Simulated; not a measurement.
Ge2Mo: the effect of functional

Crystal: Ge2Mo.

```
Mo Ge
1.0
    -1.69266    1.69266    4.17347
     1.69266   -1.69266    4.17347
     1.69266    1.69266   -4.17347
Mo Ge
1 2
Direct
  0.00000 0.00000 0.00000
  0.33833 0.33833 0.00000
  0.66167 0.66167 0.00000
```

The cell comes from a database or a generator and needn't be the stable form of this composition.

The cell isn't the ideal one: volume scaled by 1.06.

Alike in all runs:

```yaml
Program: an electronic-structure code
Task: single point
Potentials_or_basis: built-in PAW
k_mesh: 11 × 11 × 11
Occupations: fermi-dirac, width 0.05 eV
Spin: no spin polarisation
```

```tsv
functional	cutoff	pressure (GPa)	largest force (eV/Å)
LDA	420 eV (not typed: the program's choice for these potentials)	-14.1	0.17
PBEsol	420 eV (not typed: the program's choice for these potentials)	?	?
r2SCAN	500 eV (not typed: the program's choice for these potentials)	-9.1	0.17
```

Question: What does the run with functional PBEsol give?

Answer: Pressure -11.0 GPa; largest force 0.10 eV/Å.

Caveats: the PAW data sets come from PBE, with cores solved anew for the run's functional, which leaves a small shift of forces and pressure.

Wall-clock times with 3 atoms in the input: LDA single point, 6.4 s; PBEsol single point, 10 s; r2SCAN single point, 10 s. They ran on one thread of Intel Xeon at 2.3 GHz. This isn't a like-for-like benchmark. The hosts were shared, so the times are rough. The program was a development build.
